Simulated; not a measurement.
## AlRh: how the free axis answers a strain

AlRh, Pm-3m, a = 2.972 Å. The structure is a Materials Project entry; whether it is the stable form wasn't checked. The program: PBEsol, PAW, 420 eV, Γ-centred 14×14×14 mesh on 2 atoms, Gaussian smearing 0.10 eV; no spin polarisation. Series: uniaxial strain along c, with a, b and atoms relaxed; x is the strain in per cent. y is the change of a in per cent of 2.972 Å.

```
x (%) y (%)
 -4.5      ?
 -3.0   0.87
 -1.5   0.43
  0.0   0.00
  1.5  -0.45
  3.0  -1.00
  4.5  -1.56
```

Task: Fit y = c1 x + c2 x² to the other rows, say what c1 measures, and predict the missing y.

Result: Least squares on the rows shown. y = −0.3095 x − 0.007912 x². So −c1 = 0.309 is Poisson's ratio for this pair of axes. At x = -4.5 the fit asked for gives 1.23 %. The run gave 1.34 %, so the fit is 0.11 % too low, 3.8 % of the span of the series, against an rms of 0.02 % on the fitted rows. The row lies outside the fitted range. With a term in x³ added, a fit to the same known rows predicts 1.30 %, so most of the miss is curvature that the known rows already hold.

Wall time of the runs with 2 atoms in the input, where recorded: PBEsol single point, 2 s; PBEsol cell relaxation (6 runs), 21 to 23 s each. They ran on one thread (processor not recorded). Each time covers all that its run computed. The program was a development build.
